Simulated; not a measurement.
Varying the input for CaO

All trials start from this input:

```yaml
crystal:
  lattice:
    - [0.0, 2.403555696, 2.403555696]
    - [2.403555696, 0.0, 2.403555696]
    - [2.403555696, 2.403555696, 0.0]
  atoms:
    - { symbol: Ca, position: [0.0, 0.0, 0.0] }
    - { symbol: O, position: [0.5, 0.5, 0.5] }
basis:
  ecutwfc: 420
kpoints:
  mp_grid: { grid: [8, 8, 8] }
hamiltonian:
  xc: pbe
scf:
  occupations: { method: gaussian, width: 0.1 }
output:
  forces: true
  stress: true
  eigenvalues: true
```

Command:

```bash
dft run input.yaml --threads 1 --pin off --max-ram 1331MiB --backend cpu --events-out ev --progress --plain --runs-dir out
```

The run converges in 7 SCF iterations on 29 irreducible k-points: pressure 1.61 GPa, gap on the sampled k-points 3.66 eV.

These settings were drawn at random to show what each does; none of the numbers is a converged property of the crystal. Each trial's input is given as a difference from the reference's; energies are extrapolated to zero smearing where there is one, and pressure is positive in compression. Charged cells sit in a uniform background, and their pressures hang on that convention.

Trial 1:

```diff
 basis:
+  ecutrho_ratio: 4
 hamiltonian:
-  xc: pbe
+  xc: blyp
 scf:
-  occupations: { method: gaussian, width: 0.1 }
+  occupations: { method: gaussian }
+  mixing: { preconditioner: kerker }
+  max_iter: 59
```

The run converges in 6 SCF iterations on 29 irreducible k-points: pressure 4.32 GPa, gap on the sampled k-points 3.75 eV.

Trial 2:

```diff
 basis:
-  ecutwfc: 420
+  ecutwfc: 180
 kpoints:
-  mp_grid: { grid: [8, 8, 8] }
+  mp_grid: { grid: [4, 4, 4] }
 hamiltonian:
-  xc: pbe
+  xc: rpbe
 scf:
-  occupations: { method: gaussian, width: 0.1 }
+  occupations: { method: fermi_dirac, width: "0.005 Ry" }
+  lower_state_search: "off"
+  n_extra_bands: 8
+dielectric:
+  field_mesh: kpoints
```

The program refuses the input:

```text
Error: dielectric: with output.stress: true / relax.cell: / md.ensemble: npt_langevin / elastic: — a dielectric run assembles no stress — the request is not carried onto its reference SCF, so the run would end without the tensor the deck asked for; drop the stress request and compute the stress in a separate scf run of the same crystal
```

Next try, with these keys changed back:

```diff
-dielectric:
-  field_mesh: kpoints
```

The run converges in 7 SCF iterations on 8 irreducible k-points: pressure -12.71 GPa (unreliable at so low a cutoff), gap on the sampled k-points 4.24 eV. It warns that the cutoff lies under the recommended one, 420 eV for these potentials.

Trial 3:

```diff
 basis:
-  ecutwfc: 420
+  ecutwfc: "24 Ha"
+  ecutrho_ratio: 12
+  xc_grid: 1
 hamiltonian:
-  xc: pbe
+  xc: pbesol
```

The run converges in 7 SCF iterations on 29 irreducible k-points: pressure -2.74 GPa, gap on the sampled k-points 3.56 eV.

Trial 4:

```diff
 kpoints:
-  mp_grid: { grid: [8, 8, 8] }
+  mp_grid: { grid: [2, 2, 2], shift: [0.5, 0.5, 0.5] }
```

The run converges in 6 SCF iterations on 2 irreducible k-points: energy 37.7 meV per atom below the reference, pressure 0.63 GPa, gap on the sampled k-points 6.05 eV. It warns that the mesh lowers the symmetry.

Trial 5:

```diff
+total_charge: 2
 basis:
-  ecutwfc: 420
+  ecutwfc: 340
 hamiltonian:
-  xc: pbe
+  xc: pw92
 scf:
+  lower_state_search: "off"
+  mixing: { beta: 0.048 }
+  max_iter: 65
 output:
+  populations: true
```

The run converges in 9 SCF iterations on 29 irreducible k-points: pressure 89.86 GPa (with the neutralising background of the charged cell), no gap. It warns that the cutoff lies under the recommended one, 420 eV for these potentials.

Trial 6:

```diff
 basis:
-  ecutwfc: 420
+  ecutwfc: "34 Ry"
+  ecutrho_ratio: 2
 kpoints:
-  mp_grid: { grid: [8, 8, 8] }
+  mp_grid: { grid: [2, 2, 2] }
 hamiltonian:
+  hubbard: { sites: [{ species: O, l: p, u_eff: 7.9 }] }
 scf:
-  occupations: { method: gaussian, width: 0.1 }
+  occupations: { method: fermi_dirac }
+  max_iter: 300
 output:
+  optics: { e_range: [0, 10], sigma: 0.2 }
```

The run converges in 9 SCF iterations on 3 irreducible k-points: pressure 0.26 GPa, gap on the sampled k-points 5.82 eV. It warns that the density cutoff lies under the recommended one. Under a U the state reached may not be the lowest.

Trial 7:

```diff
 basis:
-  ecutwfc: 420
+  ecutwfc: "16 Ha"
 kpoints:
-  mp_grid: { grid: [8, 8, 8] }
+  mp_grid: { grid: [4, 4, 4] }
+  band_path: { path: [VBM, CBM], npoints: 5 }
 hamiltonian:
+  hubbard: { sites: [{ species: O, l: p, u_eff: 6.1 }], projectors: atomic }
 scf:
+  algorithm: density_mixing
+  max_iter: 30
+  convergence: { dr2_threshold: "1e-6 eV" }
+magnetization:
+  spin_polarized: true
```

The run converges in 9 SCF iterations on 8 irreducible k-points: pressure 0.35 GPa, gap on the sampled k-points 5.37 eV, cell moment 0.00 μB. It warns that the SCF threshold is loose for the forces; that no starting moments were given; that the SCF threshold is loose for the stress.

Trial 8 (strained):

```diff
 crystal:
   lattice:
-    - [0.0, 2.403555696, 2.403555696]
-    - [2.403555696, 0.0, 2.403555696]
-    - [2.403555696, 2.403555696, 0.0]
+    - [-0.0140002638, 2.4215331658, 2.4420502885]
+    - [2.3794052629, 0.0073217403, 2.4207282844]
+    - [2.3625282042, 2.383334103, 0.0241987991]
+  symmetry: { detect: true }
 kpoints:
-  mp_grid: { grid: [8, 8, 8] }
+  mp_grid: { grid: [2, 2, 2], shift: [0.25, 0.25, 0.25] }
 scf:
+  mixing: { beta: 0.041, preconditioner: kerker_dos }
+  initial_density: { chi_scale: 0, normalization: atom }
+  max_iter: 61
```

The run converges in 9 SCF iterations on 8 irreducible k-points: energy 56.7 meV per atom above the reference, pressure 2.54 GPa, gap on the sampled k-points 4.21 eV.

Trial 9 (volume scaled):

```diff
 crystal:
   lattice:
-    - [0.0, 2.403555696, 2.403555696]
-    - [2.403555696, 0.0, 2.403555696]
-    - [2.403555696, 2.403555696, 0.0]
+    - [0.0, 2.2821566158, 2.2821566158]
+    - [2.2821566158, 0.0, 2.2821566158]
+    - [2.2821566158, 2.2821566158, 0.0]
 scf:
-  occupations: { method: gaussian, width: 0.1 }
+  occupations: { method: fixed }
+  n_extra_bands: 1
```

The run converges in 6 SCF iterations on 29 irreducible k-points: energy 153 meV per atom above the reference, pressure 25.99 GPa, gap on the sampled k-points 3.55 eV.

Trial 10:

```diff
 basis:
+  xc_grid: 1
 hamiltonian:
-  xc: pbe
+  xc: revpbe
```

The run converges in 6 SCF iterations on 29 irreducible k-points: pressure 4.42 GPa, gap on the sampled k-points 3.74 eV.

Cost: 11 of the runs behind this (inputs of 2 atoms) needed 0.8 to 8 s of wall time each (median 1.8 s), on one thread (processor not recorded). Among them: RPBE single point, 1.1 s; PBE single point (4 runs), 0.8 to 1.8 s each; BLYP single point, 1.7 s; revPBE single point, 1.8 s; PBEsol single point, 3.2 s; PBE+U single point (2 runs), 3 to 8 s each. The times give a sense of scale, and aren't a controlled comparison. The program was a development build.
